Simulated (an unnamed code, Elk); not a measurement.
# Ta: a sweep of one setting

```
CELL_PARAMETERS angstrom
-1.65493 1.65493 1.65493
1.65493 -1.65493 1.65493
1.65493 1.65493 -1.65493
ATOMIC_POSITIONS crystal
Ta 0.00000 0.00000 0.00000
```

Structure from Materials Project entry mp-50 (possibly hypothetical), not relaxed further.

Spin polarisation is left out, and whether a magnetic state lies lower isn't shown here.

Spin–orbit coupling is left out, though it moves levels of the heavy atoms by tenths of an eV or more.

Sphere radii of the base run: Ta 2.50 bohr.

Method: DFT, PBE, all-electron APW+lo, Dirac cores, scalar-relativistic bands in Elk 11.2.3 with local patches.

Settings: a Γ-centred 14×14×14 k mesh, Fermi–Dirac smearing of 0.0272 eV, R·Kmax = 8 on the mean sphere radius, lmax = 10, no spin polarisation; the unnamed code's LAPW agrees with Elk's plain run of this crystal in finding no gap (where the two part, Elk's levels and gaps are left out). One setting is then changed at a time.

| lmaxo | free energy less the base's (meV/atom) | Ta 1s below the Fermi level (eV) | charge in the sphere of Ta (e) | loops | basis size at Γ |
| --- | --- | --- | --- | --- | --- |
| 7 (base) | 0.0 | 67274.78 | 70.860 | 17 | 113 |
| 5 | 0.9 | 67274.77 | 70.862 | 17 | 113 |
| 9 | 0.0 | 67274.78 | 70.860 | 17 | 113 |

Wall time of the runs: unnamed code, 13 s. They ran on one thread of Arm Neoverse N1 (where recorded). Time covers all that its run computed. Some hosts were shared, so times are rough. The unnamed code was a development build.
